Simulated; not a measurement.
# Al4C3: the band gap up the ladder of functionals

The task here is to estimate one member of a computed series from the others.

Code: an electronic-structure code. PAW datasets, plane waves. Spin-unpolarised throughout; all numbers are computed.

## The cell

The cell was relaxed beforehand with r2SCAN.

It is trigonal, R-3m (No. 166); conventional cell a = 3.337 Å, c = 24.947 Å, 11.46 Å³ an atom. Around Al lie 4 C at 1.96–2.16 Å; around Al lie 4 C at 1.91–2.17 Å; around C lie 5 Al at 1.91–2.16 Å; around C lie 6 Al at 2.17 Å.

Structure file:

```
Al C
1.0
     1.66851    0.96332    8.31552
    -1.66851    0.96332    8.31552
     0.00000   -1.92663    8.31552
Al C
4 3
Direct
  0.86989 0.86989 0.86989
  0.13011 0.13011 0.13011
  0.70652 0.70652 0.70652
  0.29348 0.29348 0.29348
  0.78325 0.78325 0.78325
  0.21675 0.21675 0.21675
  0.00000 0.00000 0.00000
```

The first run:

The input, input.yaml:

```yaml
crystal:
  lattice:
    - [1.6685116485, 0.9633156494, 8.3155184655]
    - [-1.6685116485, 0.9633156494, 8.3155184655]
    - [0.0, -1.9266312988, 8.3155184655]
  atoms:
    - { symbol: Al, position: [0.8698911429, 0.8698911429, 0.8698911429] }
    - { symbol: Al, position: [0.1301088571, 0.1301088571, 0.1301088571] }
    - { symbol: Al, position: [0.7065154798, 0.7065154798, 0.7065154798] }
    - { symbol: Al, position: [0.2934845202, 0.2934845202, 0.2934845202] }
    - { symbol: C, position: [0.7832506817, 0.7832506817, 0.7832506817] }
    - { symbol: C, position: [0.2167493183, 0.2167493183, 0.2167493183] }
    - { symbol: C, position: [0.0, 0.0, 0.0] }
kpoints:
  mp_grid: { grid: [8, 8, 8] }
  band_path:
    path:
      - [[0.0, 0.0, 0.0], [0.5, 0.5, 0.5], [0.8243865420167, 0.1756134579833, 0.5]]
      - [[0.5, -0.1756134579833, 0.1756134579833], [0.5, 9.224585922865e-17, 9.224585922865e-17], [0.0, 0.0, 0.0], [0.3378067289916, -0.3378067289916, -6.549675499185e-18]]
      - [[0.6621932710084, -2.754526030694e-17, 0.3378067289916], [0.5, -9.822425322835e-17, 0.5], [0.0, 0.0, 0.0]]
    npoints: 10
hamiltonian:
  xc: pbe
scf:
  occupations: { method: fermi_dirac, width: 0.02 }
  n_extra_bands: 5
output:
  forces: true
  stress: true
  eigenvalues: true
  write_density: true
  write_potential: true
  elf: true
  volumetric_format: npy
```

The run is started by

```bash
> dft run input.yaml --threads 4 --pin off --max-ram 5529MiB --backend cpu --events-out ev --progress --plain --runs-dir out
```

Steps of the session up to this table: PBE bands along the symmetry lines; r2SCAN; Single point with HSE06; Single point with PBE0.

One of the session's tables, all rows but one given; the rest of the session is left out.

```
 level  gap (eV)
   PBE      1.34
r2SCAN      1.70
 HSE06      2.16
  PBE0         ?
```

**Question.** Estimate the row for PBE0.

**Answer.** gap (eV): 2.86. In the column «gap (eV)» it is the highest.

Meshes: PBE 8×8×8, r2SCAN 8×8×8, HSE06 6×6×6, PBE0 6×6×6

Against HSE06, PBE is short by 0.82 eV, at 62 % of it, and r2SCAN 79 %. PBE0 lies 0.70 eV above HSE06, which differs from it by screening the long-range exchange.

Caveats from the session: Warnings in the runs' records: stress exchange threshold loose, stress scf threshold loose.

Wall-clock times with 7 atoms in the input: PBE band structure, 2.5 s; r2SCAN single point, 4.8 s; PBE0 single point, 1.7 min; HSE06 single point, 1.8 min. They ran on 4 threads of Arm Neoverse V1. This isn't a like-for-like benchmark. The hosts were shared, and the program was a development build.
